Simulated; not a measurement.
The system is TlBr.

```xyz
2
Lattice="3.9800 0.0000 0.0000 0.0000 3.9800 0.0000 0.0000 0.0000 3.9800" Properties=species:S:1:pos:R:3 pbc="T T T"
Tl    0.0000    0.0000    0.0000
Br    1.9900    1.9900    1.9900
```

| Item | Value |
| --- | --- |
| Program | unnamed code |
| Task | relaxation of cell and atoms |
| Functional | revPBE |
| Dispersion | D4 |
| Potentials or basis | all-electron LAPW, scalar-relativistic |
| Basis error allowed | 0.001 eV/atom |
| k mesh | 7 × 7 × 7 |
| Occupations | fermi-dirac, width 0.05 eV |
| Spin | no spin polarisation |

At the start: volume 31.52 Å³/atom.

How do energy, volume and symmetry change on relaxing?

Over 5 steps the energy falls by 122.3 meV/atom and the volume is 35.46 Å³/atom (+12.5 %); space group Pm-3m (No. 221, to 0.05 Å).

Step by step:
| step | energy change (eV) | largest force (eV/Å) | volume (Å³) |
| --- | --- | --- | --- |
| 1 | 0.0000 | 0.0000 | 63.04 |
| 2 | -0.2445 | 0.0000 | 71.05 |
| 3 | -0.2446 | 0.0000 | 70.95 |
| 4 | -0.2446 | 0.0000 | 70.92 |
| 5 | -0.2446 | 0.0000 | 70.92 |

Final structure:
```cif
data_structure
_symmetry_space_group_name_H-M 'P 1'
_symmetry_Int_Tables_number 1
_cell_length_a 4.1394
_cell_length_b 4.1394
_cell_length_c 4.1394
_cell_angle_alpha 90.000
_cell_angle_beta 90.000
_cell_angle_gamma 90.000
_cell_volume 70.92
loop_
_atom_site_label
_atom_site_type_symbol
_atom_site_fract_x
_atom_site_fract_y
_atom_site_fract_z
_atom_site_occupancy
Tl1 Tl 0.00000 0.00000 0.00000 1
Br1 Br 0.50000 0.50000 0.50000 1
```

Caveat: the volume moved by +12 % from the deposited cell, more than functionals usually miss.

Cost: the revPBE+D4 cell relaxation behind this (2 atoms in its input) took 48 s (wall time) on one thread of Intel Xeon at 2.5 GHz (Skylake/Cascade Lake), with a peak memory of 0.31 GiB. The command was `dft run input.yaml --threads 1 --pin off --max-ram 3072MiB --backend cpu --events-out ev --progress --plain --runs-dir out`. The host was shared with other jobs. The program was a development build.
